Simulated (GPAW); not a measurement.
The system is TaRu.

```
Ta Ru
1.0
     1.65412   -2.34161    0.00000
     1.65412    2.34161    0.00000
     0.00000    0.00000    4.16242
Ta Ru
1 1
Direct
  0.50000 0.50000 0.50000
  0.00000 0.00000 0.00000
```

The cell comes from a database or a generator and needn't be the stable form of this composition.

| Item | Value |
| --- | --- |
| Program | GPAW 26.7.0 |
| Task | relaxation of cell and atoms |
| Functional | PBEsol |
| Dispersion | D3(BJ) |
| Potentials or basis | PAW data sets generated in the run's folder for this functional |
| Cutoff | 600 eV |
| Basis | pw |
| k mesh | 7 × 7 × 5 |
| Occupations | fermi-dirac, width 0.05 eV |
| Spin | no spin polarisation |

At the start: pressure -14.8 GPa; volume 16.12 Å³/atom.

Task: How do energy, volume and symmetry change on relaxing?

Result: Over 18 steps the energy falls by 227.2 meV/atom and the volume is 15.11 Å³/atom (-6.3 %); space group P4/mmm (No. 123, to 0.05 Å).

Step by step:
| step | energy change (eV) | largest force (eV/Å) | pressure (GPa) | volume (Å³) |
| --- | --- | --- | --- | --- |
| 1 | 0.0000 | 0.0000 | -14.77 | 32.24 |
| 2 | -0.0712 | 0.0000 | -7.53 | 31.23 |
| 3 | -0.0943 | 0.0000 | 0.69 | 30.25 |
| 4 | -0.0959 | 0.0000 | 0.35 | 30.28 |
| 5 | -0.1020 | 0.0000 | -0.32 | 30.29 |
| 6 | -0.1028 | 0.0000 | -0.11 | 30.27 |
| 7 | -0.1064 | 0.0000 | 0.73 | 30.21 |
| 8 | -0.1114 | 0.0000 | 1.19 | 30.19 |
| 9 | -0.1342 | 0.0000 | 0.30 | 30.26 |
| 10 | -0.2718 | 0.0000 | -1.00 | 30.42 |
| 11 | -0.3910 | 0.0000 | -3.57 | 30.71 |
| 12 | -0.3913 | 0.0000 | -1.75 | 30.52 |
| 13 | -0.3961 | 0.0000 | -1.26 | 30.45 |
| 14 | -0.3970 | 0.0000 | -1.09 | 30.43 |
| 15 | -0.4472 | 0.0000 | 3.74 | 29.86 |
| 16 | -0.4507 | 0.0000 | 2.46 | 29.95 |
| 17 | -0.4542 | 0.0000 | 0.29 | 30.18 |
| 18 | -0.4545 | 0.0000 | 0.00 | 30.22 |

Final structure:
```cif
data_structure
_symmetry_space_group_name_H-M 'P 1'
_symmetry_Int_Tables_number 1
_cell_length_a 3.0084
_cell_length_b 3.0084
_cell_length_c 3.3389
_cell_angle_alpha 90.000
_cell_angle_beta 90.000
_cell_angle_gamma 89.985
_cell_volume 30.22
loop_
_atom_site_label
_atom_site_type_symbol
_atom_site_fract_x
_atom_site_fract_y
_atom_site_fract_z
_atom_site_occupancy
Ta1 Ta 0.50000 0.50000 0.50000 1
Ru1 Ru 0.00000 0.00000 0.00000 1
```

Caveat: the real-space grid changes only in steps as the cell moves; pairwise dispersion overbinds metals, which lowers pressure and volume.

Cost: the PBEsol+D3(BJ) cell relaxation behind this (2 atoms in its input) took 3.6 min of wall time on one thread of Intel Xeon 6975P-C (Granite Rapids). The host was shared, so the time is rough.
